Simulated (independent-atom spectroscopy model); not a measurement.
# Ion backscattering of Na₃YCl₆

Material: Na₃YCl₆, density 2.476 g/cm³ (from a DFT-relaxed cell). Calculated for a thin film: kinematic factor at the mean atomic weight, Rutherford cross section in the laboratory frame with L'Ecuyer screening, area = atoms × cross section. Energy loss, isotope splitting and nuclear resonances are left out, resolution is ideal, and atoms about as light as the ion give no peak.

Conditions: 1.5 MeV ⁴He ions, scattering angle 170°.

| energy (keV) | assignment | relative intensity | kinematic factor | cross section (b/sr) |
| --- | --- | --- | --- | --- |
| 746 | Na | 20.2 | 0.4974 | 0.266 |
| 956 | Cl | 100.0 | 0.6375 | 0.657 |
| 1254 | Y | 89.1 | 0.8362 | 3.51 |
